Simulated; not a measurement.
# AgAu: the effect of functional

Crystal: AgAu.

```
Au Ag
1.0
     2.87525    0.00000    0.00000
    -1.43762    2.49004    0.00000
     0.00000    0.00000    4.60102
Au Ag
1 1
Direct
  0.66667 0.33333 0.00000
  0.00000 0.00000 0.50000
```

The cell comes from a database or a generator and needn't be the stable form of this composition.

The cell isn't the ideal one: volume scaled by 0.94.

Alike in all runs:

* Program: an electronic-structure code
* Task: single point
* Potentials or basis: all-electron LAPW, scalar-relativistic
* Cutoff: 254 eV (chosen from the basis error)
* Basis error allowed: 0.001 eV/atom
* k mesh: 10 × 10 × 6
* Occupations: fermi-dirac, width 0.05 eV
* Spin: no spin polarisation

Question: One run gave: pressure -1.4 GPa. Which functional did it use?
A. LDA
B. r2SCAN
C. PBEsol

Answer: A.

```tsv
functional	pressure (GPa)
LDA	-1.4
PBEsol	3.5
r2SCAN	8.7
```

Wall times with 2 atoms in the input: LDA single point, 45 s; PBEsol single point, 48 s; r2SCAN single point, 52 s. They ran on one thread of Intel Xeon at 2.7 GHz. This isn't a like-for-like benchmark. The hosts were shared with other jobs. The program was a development build.
